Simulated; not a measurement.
BiClO:

```
Bi Cl O
1.0
     3.88551    0.00000    0.00000
     0.00000    3.88551    0.00000
     0.00000    0.00000    7.34890
Bi Cl O
2 2 2
Direct
  0.00000 0.50000 0.67096
  0.50000 0.00000 0.32904
  0.50000 0.00000 0.85280
  0.00000 0.50000 0.14720
  0.50000 0.50000 0.50000
  0.00000 0.00000 0.50000
```

```yaml
Program: an electronic-structure code
Task: relaxation of cell and atoms
Functional: revPBE
Dispersion: D3(BJ)
Potentials_or_basis: built-in PAW
Cutoff: "420 eV (not typed: the program's choice for these potentials)"
k_mesh: 7 × 7 × 4
Occupations: fermi-dirac, width 0.05 eV
Spin: no spin polarisation
```

At the start: volume 18.49 Å³/atom.

Problem. How do energy, volume and symmetry change on relaxing?

Solution. It ends after 7 steps; space group P4/nmm (No. 129, to 0.05 Å).

Step by step:
| step | energy change (eV) | largest force (eV/Å) | volume (Å³) |
| --- | --- | --- | --- |
| 1 | 0.0000 | 0.4380 | 110.95 |
| 2 | -0.0041 | 0.4176 | 111.67 |
| 3 | -0.0143 | 0.0089 | 111.57 |
| 4 | -0.0154 | 0.0108 | 111.15 |
| 5 | -0.0158 | 0.0045 | 110.94 |
| 6 | -0.0158 | 0.0009 | 110.95 |
| 7 | -0.0161 | 0.0010 | 110.95 |

Final structure:
```xyz
6
Lattice="3.9072 0.0000 0.0000 0.0000 3.9072 0.0000 0.0000 0.0000 7.2674" Properties=species:S:1:pos:R:3 pbc="T T T"
Bi    0.0000    1.9536    4.9061
Bi    1.9536    0.0000    2.3613
Cl    1.9536    0.0000    6.2248
Cl    0.0000    1.9536    1.0426
O     1.9536    1.9536    3.6337
O     0.0000    0.0000    3.6337
```

The cell as given is a measured one (18.49 Å³/atom); revPBE+D3(BJ) puts the equilibrium volume +0.0 % from it, thermal expansion not counted.

Caveat: the plane-wave basis is chosen anew once the cell has moved, so the energies of steps on either side of that aren't comparable; the PAW data sets come from PBE, with cores solved anew for the run's functional, which leaves a small shift of forces and pressure.

The revPBE+D3(BJ) cell relaxation behind this (6 atoms in its input) took 8.6 s (wall time) on 2 threads of AMD EPYC 9R45 (Zen 5), with a peak memory of 0.51 GiB. Launch command: `dft run input.yaml --threads 2 --pin off --max-ram 5632MiB --backend cpu --events-out ev --progress --plain --runs-dir out`. The host was shared, so the time is rough. The program was a development build.
